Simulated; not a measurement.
A 6-atom cell of Cu2O started from a crystallographic database, relaxed with r2SCAN in a PAW code. It is cubic, Pn-3m (No. 224); a = 4.246 Å in the conventional setting, 12.76 Å³ an atom. Cu is surrounded by 2 O at 1.84 Å; O is surrounded by 4 Cu at 1.84 Å.

The axes x, y and z are those of this cell:
```
CELL_PARAMETERS angstrom
4.24608 0.00000 0.00000
0.00000 4.24608 0.00000
0.00000 0.00000 4.24608
ATOMIC_POSITIONS crystal
Cu 0.25000 0.25000 0.25000
Cu 0.25000 0.75000 0.75000
Cu 0.75000 0.75000 0.25000
Cu 0.75000 0.25000 0.75000
O 0.00000 0.00000 0.00000
O 0.50000 0.50000 0.50000
```

Unstrained: PBE gives a direct gap of 0.556 eV at Γ. r2SCAN gives a direct gap of 0.794 eV at Γ. HSE06 gives a direct gap of 2.033 eV at Γ. Meshes: PBE 6×6×6, r2SCAN 6×6×6, HSE06 4×4×4. Strains are changes of length per length, and xy shears are angles. After each strain the atoms were relaxed again with r2SCAN within the symmetry that the strain leaves, so tilts or polar shifts that break it weren't tested; points keep the names that they have in the unstrained zone. Calculated for a static, non-magnetic cell.

Task: Apply xy shear, engineering strain (angle) +1.53 %. How far does the gap move, against the unstrained cell?

Result: PBE: the gap goes from 0.556 to 0.545 eV (-0.011 eV); with r2SCAN the top three valence levels at Γ, degenerate before, become 1+1+1 from the top over 25 meV. r2SCAN: the gap goes from 0.794 to 0.781 eV (-0.013 eV). HSE06: the gap goes from 2.033 to 2.015 eV (-0.018 eV). The r2SCAN energy rises by 0.1 meV an atom.

Task: Apply uniaxial +5.79 % along x, other directions held. How far does the gap move, against the unstrained cell?

Result: PBE: the gap goes from 0.556 to 0.383 eV (-0.173 eV); with r2SCAN the top three valence levels at Γ, degenerate before, become 2+1 from the top over 148 meV. r2SCAN: the gap goes from 0.794 to 0.616 eV (-0.178 eV). HSE06: the gap goes from 2.033 to 1.816 eV (-0.217 eV). The r2SCAN energy rises by 17.5 meV an atom.

Task: Estimate what uniaxial +5.09 % along z, other directions held does to the gap.

Result: PBE: the gap goes from 0.556 to 0.403 eV (-0.153 eV); with r2SCAN the top three valence levels at Γ, degenerate before, become 2+1 from the top over 130 meV. r2SCAN: the gap goes from 0.794 to 0.637 eV (-0.157 eV). HSE06: the gap goes from 2.033 to 1.841 eV (-0.192 eV). The r2SCAN energy rises by 13.6 meV an atom.

The meshes of the hybrids are coarse, so their gaps aren't converged to the digits shown.

The splittings at Γ are without spin-orbit coupling, which regroups them where it is of like size or larger.

Wall time of the runs with 6 atoms in the input: PBE single point (4 runs), 1.9 to 4.3 s each; r2SCAN single point (4 runs), 3.6 to 10 s each; HSE06 single point (4 runs), 39 to 56 s each. They ran on 4 threads of Arm Neoverse V1. Launch command: `dft run input.yaml --threads 4 --pin off --max-ram 5529MiB --backend cpu --events-out ev --progress --plain --runs-dir out`. Each time covers all that its run computed. The hosts were shared, and the program was a development build.
